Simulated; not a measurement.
## How much do the gradients of BaZn2Si2O7 depend on the method?

Cell: a Materials Project structure (computed, not necessarily an observed phase), atoms as given.

Space group Cmcm (No. 63); a = 13.0847, b = 7.9984, c = 6.7117 Å.

```csv
site,Wyckoff,site symmetry,x,y,z
Ba,4c,m2m,0.5000,0.7288,0.2500
Zn,8e,2..,0.2758,0.0000,0.5000
Si,8g,..m,0.3813,0.7055,0.7500
O11,8g,..m,0.8068,0.9632,0.2500
O12,16h,1,0.6309,0.1895,0.4555
O16,4c,m2m,0.5000,0.6195,0.7500
```

One atom of each set is listed; the run and its k-mesh use a cell of 24 atoms with edges of 7.67, 7.67, 6.71 Å.

First run. Computed with an electronic-structure code: DFT, PBE, plane waves and PAW, scalar-relativistic, 420 eV cutoff, Γ-centred 4×4×4 k-points, Fermi–Dirac smearing 0.02 eV.

```json
{"site": "Ba", "V_zz (10²¹ V/m²)": "13.08", "η": "0.35"}
{"site": "Zn", "V_zz (10²¹ V/m²)": "-1.10", "η": "1.00"}
{"site": "Si", "V_zz (10²¹ V/m²)": "3.11", "η": "0.60"}
{"site": "O11", "V_zz (10²¹ V/m²)": "-5.75", "η": "0.40"}
{"site": "O12", "V_zz (10²¹ V/m²)": "5.99", "η": "0.70"}
{"site": "O16", "V_zz (10²¹ V/m²)": "7.30", "η": "0.32"}
```

Second run. The same atoms and settings, except that the functional is r2SCAN and the cutoff is 500 eV.

**Question.** Given the first result, estimate the second.

**Answer.** 

```
site   V_zz     η  change of V_zz
  Ba  13.57  0.35           +0.49
  Zn  -1.10  0.99            0.00
  Si   3.13  0.63           +0.02
 O11  -5.49  0.44           +0.26
 O12   5.81  0.66           -0.18
 O16   7.23  0.30           -0.07
```

The largest change of V_zz is on Ba, from 13.08 to 13.57. In per cent, |V_zz| changes by +4 on Ba, +1 on Zn, +1 on Si, -5 to -1 on O (all sites that start above 0.5).

Without spin–orbit coupling (the program notes it for Ba) the gradients can shift by some per cent, and by up to a factor of two, as the program warns.
For the second run: At this cell the r2SCAN pressure is -5 GPa, so with r2SCAN the cell would shrink if it were relaxed. The entry's cell may itself be off. The largest force is 0.4 eV/Å, so the atoms aren't at the calculated equilibrium and relaxing them would move these values. With these PAW files V_zz is typically within 2 to 3 % of all-electron values, but misses above 10 % occur on Zn.

Of two timed runs behind this (inputs of 24 atoms), the shorter took 1.8 min of wall time and the longer 3.8 min, on one thread of Arm Neoverse V1. Launch command: `dft run input.yaml --threads 1 --pin off --max-ram 2560MiB --backend cpu --events-out ev --progress --plain --runs-dir out`. The hosts were shared, and the program was a development build.
